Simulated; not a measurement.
The system is NaHg2.

```xyz
3
Lattice="5.0290 0.0000 0.0000 -2.5145 4.3552 0.0000 0.0000 0.0000 3.2304" Properties=species:S:1:pos:R:3 pbc="T T T"
Hg    2.5145    1.4517    1.6152
Hg    0.0000    2.9035    1.6152
Na    0.0000    0.0000    0.0000
```

Base run:

| Property | Result |
| --- | --- |
| Program | unnamed code |
| Functional | RPBE |
| Potentials or basis | built-in PAW |
| Cutoff | 420 eV (not typed: the program's choice for these potentials) |
| k mesh | 6 × 6 × 8 |
| Occupations | gaussian, width 0.1 eV |
| Spin | no spin polarisation |

Its results: band gap on the k mesh none (metal or under the smearing width); pressure 4.7 GPa.

Q: The run is repeated on the same cell with these changes: functional from RPBE to PBEsol. What comes out?

A: Band gap on the k mesh none (metal or under the smearing width); pressure -0.4 GPa.

PBEsol binds more tightly than RPBE, so the same cell stands under less pressure.

Caveats: the PAW data sets come from PBE, with cores solved anew for the run's functional, which leaves a small shift of forces and pressure.

Wall times with 3 atoms in the input: RPBE single point, 1.9 s; PBEsol single point, 2 s. They ran on 2 threads of Arm Neoverse V1. This isn't a like-for-like benchmark. The hosts were shared with other jobs. The program was a development build.
